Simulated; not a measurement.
## As: the effect of functional

The system is As.

```
As
1.0
     1.80033   -5.42567    0.00000
     1.80033    5.42567    0.00000
     0.00000    0.00000    4.40959
As
4
Direct
  0.39000 0.61000 0.56000
  0.89000 0.11000 0.94000
  0.61000 0.39000 0.44000
  0.11000 0.89000 0.06000
```

This isn't the form of As at room conditions, which is rhombohedral.

The cell isn't the ideal one: volume scaled by 0.96.

Alike in all runs:

```yaml
Program: an electronic-structure code
Task: single point
Potentials_or_basis: all-electron LAPW, scalar-relativistic
Basis_error_allowed: 0.002 eV/atom
k_mesh: 8 × 8 × 6
Occupations: fermi-dirac, width 0.05 eV
Spin: no spin polarisation
```

```csv
functional,cutoff,gap on the mesh (eV),pressure (GPa),largest force (eV/Å)
LDA,286 eV (chosen from the basis error),none,1.1,0.23
PBEsol,285 eV (chosen from the basis error),?,?,?
r2SCAN,285 eV (chosen from the basis error),0.18,4.8,0.18
```

Question: What does the run with functional PBEsol give?

Answer: gap on the mesh none; pressure 2.8 GPa; largest force 0.34 eV/Å.

A k mesh can miss the band edges.

A gap of «none» marks a metal or a gap under the smearing width.

Runs at the PBE level aren't shown here.

Wall time of the runs with 4 atoms in the input: r2SCAN single point, 53 s; LDA single point, 54 s; PBEsol single point, 60 s. They ran on 2 threads of Arm Neoverse V1. This isn't a like-for-like benchmark. The hosts were shared, so the times are rough. The program was a development build.
